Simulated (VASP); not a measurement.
**InPd3: single point with PBE**

Crystal: InPd3.

```
In Pd
1.0
    -2.06615    2.06615    3.75950
     2.06615   -2.06615    3.75950
     2.06615    2.06615   -3.75950
In Pd
1 3
Direct
  0.00000 0.00000 0.00000
  0.50000 0.50000 0.00000
  0.25000 0.75000 0.50000
  0.75000 0.25000 0.50000
```

The cell comes from a database or a generator and needn't be the stable form of this composition.

```
Program                : VASP 6.6.1
Task                   : single point
Functional             : PBE
Potentials or basis    : VASP PAW PBE potentials, release 64 (In, Pd)
Cutoff                 : 500 eV
k mesh                 : 9 × 9 × 9
Occupations            : gaussian, width 0.02 eV
Spin                   : no spin polarisation
Further INCAR settings : ALGO = Normal; EDIFF = 1e-06
```

```json
{
 "Pressure": "3.7 GPa",
 "Band gap on the k mesh": "none (metal or under the smearing width)"
}
```

Levels at points of the mesh, in eV from the Fermi level:
```
           k point  band 14  band 15  band 16  band 17  band 18  band 19
(0.00, 0.00, 0.00)    -0.89    -0.89    -0.22     2.49     4.93     5.71
```

Run time: 100 s on 1 thread of AMD EPYC 7R13 Processor (Zen 3), with other jobs on the host, peak memory 0.22 GiB.
